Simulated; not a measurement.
WC: the effect of functional

Crystal: WC.

```xyz
2
Lattice="0.0000 2.1630 2.1630 2.1630 0.0000 2.1630 2.1630 2.1630 0.0000" Properties=species:S:1:pos:R:3 pbc="T T T"
W     0.0000    0.0000    0.0000
C     2.1630    2.1630    2.1630
```

Measurements of this composition are mostly on another form, of space group No. 187.

The cell isn't the ideal one: volume scaled by 0.96.

Alike in all runs:

```yaml
Program: an electronic-structure code
Task: single point
Potentials_or_basis: all-electron LAPW, scalar-relativistic
Cutoff: 347 eV (chosen from the basis error)
Basis_error_allowed: 0.001 eV/atom
k_mesh: 10 × 10 × 10
Occupations: fermi-dirac, width 0.05 eV
Spin: no spin polarisation
```

Question: One run gave: pressure 10.6 GPa. Which functional did it use?
A. PBEsol
B. r2SCAN
C. LDA

Answer: B.

```csv
functional,pressure (GPa)
LDA,-1.2
PBEsol,5.2
r2SCAN,10.6
```

Time and hardware: 3 timed runs behind this (inputs of 2 atoms) took 20 to 29 s of wall time each, on one thread of AMD EPYC 7R43 (Zen 3). The hosts were shared with other jobs. The program was a development build.
